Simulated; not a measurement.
Runs of the program on Li2S. Symmetry: Fm-3m, No. 225, cubic system. Conventional cell: a = 5.689 Å, b = 5.689 Å, c = 5.689 Å, α = 90.00°, β = 90.00°, γ = 90.00°. Around S (site symmetry m-3m) lie 8 Li at 2.46 Å. Li (site symmetry -43m) is surrounded by 4 S at 2.46 Å.

| task | level | cell | k mesh | cutoff (eV) | smearing | points for each segment of the path | gap on the mesh (eV) | pressure (GPa) |
| --- | --- | --- | --- | --- | --- | --- | --- | --- |
| band structure | PBE0 | as given | 6 × 6 × 6 | 420 | fermi-dirac 0.05 eV | 4 | 5.03 | - |
| relaxation of the atoms | LDA | atoms relaxed from: atoms moved at random, drawn with an rms of 0.05 Å | 8 × 8 × 8 | 420 | tetrahedron | - | 3.16 | -2.6 |
| band structure | PBEsol | another cell of the same crystal, with 3 atoms | 8 × 8 × 8 | 420 | fermi-dirac 0.1 eV | 14 | 3.22 | -0.7 |
| band structure | r2SCAN | as given | 8 × 8 × 8 | 500 | fermi-dirac 0.05 eV | 14 | (a) | (b) |

Alike in all rows: potentials or basis built-in PAW; no spin polarisation.

Problem. Fill in the values left out.

Solution. (a) 3.87; (b) 0.0.

Caveats: the PAW data sets come from PBE, with cores solved anew for the run's functional, which leaves a small shift of forces and pressure.

A k mesh can miss the band edges.

Not every run made on this cell is shown here.

Run times: 4 timed runs behind this (inputs of 3 atoms) needed 3.2 to 39 s of wall time each, on 1 to 2 threads of AMD EPYC 7R13 (Zen 3) or Intel Xeon at 2.3 GHz, plus one NVIDIA H100 GPU for one of the runs. The hosts were shared with other jobs. The program was a development build.
